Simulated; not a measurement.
**YOF: energy along a strain**

YOF, R-3m, a = 3.820 Å, c = 19.109 Å. The structure is a COD entry; whether it is the stable form wasn't checked. The program: PBE, PAW, 420 eV, Γ-centred 6×6×6 mesh on 6 atoms, Gaussian smearing 0.05 eV; no spin polarisation. Cell vectors (Å): 1.910 1.103 6.370; -1.910 1.103 6.370; 0.000 -2.205 6.370. The cell is strained by x per cent times the pattern (1 -1 0 0 0 0) in the order xx yy zz yz xz xy (engineering shears), with fractional coordinates held. y is the free energy over the start, V0 = 13.412 Å³/atom.

```tsv
x (%)	y (meV/atom)
-6.00	?
-4.50	23.78
-3.00	10.67
-1.50	2.72
0.00	0.00
1.50	2.81
3.00	11.21
4.50	25.64
5.25	35.23
6.00	46.45
```

Task: Fit y = c2 x² + c3 x³ to the other rows, get the stiffness along the pattern, and predict the missing energy.

Result: Least squares on the rows shown. y = 1.2218 x² + 0.010985 x³. The clamped-ion stiffness p·C·p = 2 × 12.22 eV × 160.2 / 13.412 Å³ = 292 GPa. At x = -6.00 the fit asked for gives 41.61 meV/atom. The run gave 41.97 meV/atom, so the fit is 0.36 meV/atom too low, 0.78 % of the span of the series, against an rms of 0.06 meV/atom on the fitted rows. The row lies outside the fitted range. With a term in x⁴ added, a fit to the same known rows predicts 42.01 meV/atom, so most of the miss is curvature that the known rows already hold.

Cost: 10 runs of about 0.36 core-minutes in all, on AMD EPYC 9R45 (Zen 5) (shared hosts).